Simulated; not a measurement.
CaAs2Pd2, 5 atoms in the cell. It takes space group I4/mmm (No. 139, tetragonal). Conventional cell: a = 4.310 Å, b = 4.310 Å, c = 10.227 Å, α = 90.00°, β = 90.00°, γ = 90.00°. Pd (site symmetry -4m2) is surrounded by 4 As at 2.53 Å. As (site symmetry 4mm) is surrounded by 1 As at 2.46 Å and 4 Pd at 2.53 Å. Ca (site symmetry 4/mmm) is surrounded by 8 As at 3.29 Å and 8 Pd at 3.34 Å. The cell is a database's computed one.

| Quantity | Value |
| --- | --- |
| Program | unnamed code |
| Task | band structure |
| Functional | LDA |
| Potentials or basis | built-in PAW |
| Cutoff | 420 eV (not typed: the program's choice for these potentials) |
| k mesh | 7 × 7 × 7 |
| Occupations | fermi-dirac, width 0.05 eV |
| Spin | spin-orbit coupling, no magnetisation |
| Path | [["G", "X", "Y", "S", "G", "Z", "S1", "N", "P", "Y1", "Z"], ["X", "P"]] |
| Points for each segment of the path | 14 |

Potentials or basis: built-in PAW.

Launch:

```bash
$ dft run input.yaml --threads 2 --pin off --max-ram 5632MiB --backend cpu --events-out ev --progress --plain --runs-dir out
```

Hardware: 2 threads of AMD EPYC 9R45 96-Core Processor (Zen 5) (shared host).

Task: How long does it take, and how much memory?

Result: Run time: 81 s on 2 threads of AMD EPYC 9R45 96-Core Processor (Zen 5), on a shared host, peak memory 1.7 GiB. Counts: scf iterations 11, plane waves 1857, k points 40, bands 88.
